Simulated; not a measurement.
A plane-wave DFT run (scalar-relativistic PAW potentials unless the input names others): input and command.

```yaml
crystal:
  lattice:
    - [3.24144568, 0.0, 0.0]
    - [0.0, 3.24144568, 0.0]
    - [0.0, 0.0, 3.24144568]
  atoms:
    - { symbol: Sc, position: [0.5, 0.5, 0.5] }
    - { symbol: Cu, position: [0.0, 0.0, 0.0] }
basis:
  ecutwfc: 420
  precision: f64
kpoints:
  mp_grid: { grid: [18, 18, 18] }
hamiltonian:
  xc: pbesol
scf:
  occupations: { method: gaussian, width: 0.1 }
  eigensolver: { kind: davidson }
  mixing: { algorithm: msr1, beta: 0.3, ndim: 16 }
output:
  forces: true
  eigenvalues: true
  stress: true
```

```bash
dft run input.yaml --threads 1 --pin off --max-ram 1331MiB --backend cpu --events-out ev --progress --plain --runs-dir out
```

Abridged log:
```
Basis set: ecut = 420 eV, 691 PW (Γ), exchange–correlation on 48×48×48 points (8 copies of the dense FFT grid, shifted against one another)
Bands: 19, of which v1, the nominal top of the filled ones, is band 15 counted from 1 (14 counted from 0)
Symmetry: 48 space group operations
k-points: 220 of 5832
SCF iter   1: F=—  HF=-8700.688302 eV  |F-HF|=—  |Δ(HF+E_count)|=         —  Δρ=1.46e-2  dr2=4.40e-2  ethr=1.77e-3  ⟨swp⟩=5.1  Hψ=16724  notcnv=0
SCF iter   2: F=—  HF=-8700.681414 eV  |F-HF|=—  |Δ(HF+E_count)|=   6.89e-3  Δρ=4.89e-3  dr2=9.79e-3  ethr=1.47e-4  ⟨swp⟩=3.3  Hψ=9550  notcnv=0
SCF iter   3: F=—  HF=-8700.679120 eV  |F-HF|=—  |Δ(HF+E_count)|=   2.29e-3  Δρ=3.28e-3  dr2=2.60e-3  ethr=3.26e-5  ⟨swp⟩=3.5  Hψ=9924  notcnv=0  defer=1
SCF iter   4: F=—  HF=-8700.678725 eV  |F-HF|=—  |Δ(HF+E_count)|=   3.95e-4  Δρ=1.46e-3  dr2=5.45e-4  ethr=8.68e-6  ⟨swp⟩=2.1  Hψ=7610  notcnv=0
SCF iter   5: F=—  HF=-8700.678612 eV  |F-HF|=—  |Δ(HF+E_count)|=   1.13e-4  Δρ=1.37e-4  dr2=2.64e-6  ethr=9.43e-9  ⟨swp⟩=4.3  Hψ=20671  notcnv=0
SCF iter   6: F=—  HF=-8700.678632 eV  |F-HF|=—  |Δ(HF+E_count)|=   2.07e-5  Δρ=3.11e-4  dr2=2.44e-5  ethr=8.80e-9  ⟨swp⟩=3.9  Hψ=10285  notcnv=0
SCF iter   7: F=—  HF=-8700.678630 eV  |F-HF|=—  |Δ(HF+E_count)|=   2.31e-6  Δρ=4.36e-5  dr2=5.72e-7  ethr=8.80e-9  ⟨swp⟩=4.0  Hψ=10115  notcnv=0
SCF iter   8: F=-8700.678630 eV  HF=-8700.678630 eV  |F-HF|=4.05e-8  |Δ(HF+E_count)|=   1.23e-7  Δρ=9.34e-6  dr2=2.79e-8  ethr=1.91e-9  ⟨swp⟩=3.3  Hψ=8253  notcnv=0
the search or the solves at the SCF's close may have found levels that the self-consistency loop had missed (the run counts none). By its estimate they hold under 1e-12 electrons; where the run keeps them, the occupations were computed again with them
SCF 1 converged in 8 iterations: F = -8700.678630 eV  dr2 = 2.79e-8
  Residual-converged pass: ⟨swp⟩=3.0  Hψ=10164  notcnv=0  max |occ|·‖R‖ = 6.6e-6 eV (tolerance 6.7e-6 eV) dr2=2.08e-8  dr2_onsite=1.64e-8  max |Δocc| = 8.7e-9
SCF converged after 8 iterations
Free energy (F): -8700.678630 eV
Harris-Foulkes:  -8700.678630 eV  (|F-HF|=4.05e-8)
Internal energy: -8700.672190 eV  (E = F + TS)
E sigma→0 (E₀):  -8700.675410 eV
Entropy (-TS):   -0.006440 eV (-3.220 meV/atom)
Fermi energy:    12.682308 eV
--- Forces (eV/Å), atoms counted from 1 ---
  atom   1  Sc     0.00000000     0.00000000     0.00000000
  atom   2  Cu     0.00000000     0.00000000     0.00000000
--- Stress (GPa, compression-positive) ---
       -2.790487       0.000000       0.000000
        0.000000      -2.790487       0.000000
        0.000000       0.000000      -2.790487
  P = ⅓ Tr σ = -2.7905 GPa (-27.905 kbar)
```

Apart from outputs and empty bands, the input differs from a reference run on usual settings in kpoints.mp_grid.grid: [14, 14, 14] → [18, 18, 18]; scf.eigensolver.kind: not typed → "davidson"; basis.precision: not typed → "f64"; scf.mixing.algorithm: not typed → "msr1"; scf.mixing.beta: not typed → 0.3; scf.mixing.ndim: not typed → 16. The reference, at the same geometry (not necessarily relaxed), gave pressure -2.77 GPa, largest force 0.000 eV/Å, no gap on the mesh. This run converged in 8 SCF iterations (reference: 6) with an energy at zero smearing 0.10 meV/atom above the reference's, pressure -2.79 GPa, largest force 0.000 eV/Å, no gap on the mesh.

Of two timed runs behind this (inputs of 2 atoms), the shorter needed 12 s of wall time and the longer 31 s, on one thread (processor not recorded). Among them: PBEsol single point, 12 s. The program was a development build.
